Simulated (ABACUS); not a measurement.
Crystal: SnS.

```xyz
4
Lattice="2.0740 -5.7400 0.0000 2.0740 5.7400 0.0000 0.0000 0.0000 4.1770" Properties=species:S:1:pos:R:3 pbc="T T T"
Sn    2.0740    4.3624    3.1327
Sn    2.0740   -4.3624    1.0442
S     2.0740    1.7335    3.1327
S     2.0740   -1.7335    1.0442
```

Measurements of this composition are mostly on another form, of space group No. 62.

* Program: ABACUS 3.10.1
* Task: single point
* Functional: PBE
* Potentials or basis: PseudoDojo NC SR 0.4.1 PBE standard
* Cutoff: 993 eV
* Density cutoff: 3973 eV
* Basis: plane waves
* k mesh: 7 × 7 × 7
* Occupations: fermi-dirac, width 0.05 eV
* Spin: no spin polarisation

On this cell: pressure -1.3 GPa; largest force 0.397 eV/Å; band gap on the k mesh 0.84 eV, indirect (least direct gap 0.97 eV).

The same run follows on a disturbed copy (atoms moved at random, drawn with an rms of 0.05 Å):

```xyz
4
Lattice="2.0740 -5.7400 0.0000 2.0740 5.7400 0.0000 0.0000 0.0000 4.1770" Properties=species:S:1:pos:R:3 pbc="T T T"
Sn    2.1021    4.3450    3.1304
Sn    2.0411   -4.3854    1.0654
S     2.1021    1.7552    3.1298
S     2.0871   -1.7125    1.0504
```

Task: What does the disturbed cell give?

Result: The energy moves by +1.9 meV/atom; pressure -1.2 GPa; largest force 0.537 eV/Å; band gap on the k mesh 0.83 eV, indirect (least direct gap 0.96 eV).

Forces on the atoms (eV/Å):
```
Sn   0.013 -0.239  0.009
Sn  -0.032  0.536  0.005
S    0.006 -0.157  0.000
S    0.013 -0.140 -0.014
```

Stress tensor (GPa, compression positive):
```
-1.80 -0.03 -0.02
-0.03 -0.07 -0.06
-0.02 -0.06 -1.83
```

Caveats: spin-orbit coupling is left out, which moves the levels of the heavy elements; an odd mesh through Γ misses points on the zone boundary, where band edges often lie; the cell was measured hot, at 905 K.

Timing: of two timed runs behind this (PBE single point; inputs of 4 atoms), the shorter took 49 s of wall time and the longer 2.1 min, on 4 MPI ranks of Intel Xeon Platinum 8488C (Sapphire Rapids). Launch command: `OMP_NUM_THREADS=1 mpirun -np 4 abacus > log`. The hosts were shared with other jobs.
